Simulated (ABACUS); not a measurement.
## YN in ABACUS: the effect of functional

The system is YN.

```xyz
2
Lattice="0.0000 2.6480 2.6480 2.6480 0.0000 2.6480 2.6480 2.6480 0.0000" Properties=species:S:1:pos:R:3 pbc="T T T"
Y     0.0000    0.0000    0.0000
N     1.3240    1.3240    1.3240
```

The cell comes from a database or a generator and needn't be the stable form of this composition.

Alike in all runs:

```yaml
Program: ABACUS 3.10.1
Task: equation of state
Potentials_or_basis: SG15 ONCV 1.2 PBE
Cutoff: 1143 eV
Density_cutoff: 4572 eV
Basis: plane waves
k_mesh: 6 × 6 × 6
Occupations: fermi-dirac, width 0.05 eV
Spin: no spin polarisation
```

```csv
functional,V0 of scaled cells (Å³/atom),B0 (GPa)
LDA,17.66,124
PBEsol,?,?
r2SCAN,18.27,118
SCAN,18.25,119
```

Q: What does the run with functional PBEsol give?

A: V0 of scaled cells 17.93 Å³/atom; B0 119 GPa.

Caveats: the potentials were made for another functional, which shifts forces and pressure.

Time and hardware: 4 timed runs behind this (inputs of 2 atoms) took 13 to 50 s of wall time each, on 4 MPI ranks of Intel Xeon Platinum 8488C (Sapphire Rapids). The hosts were shared with other jobs, which can slow a run.
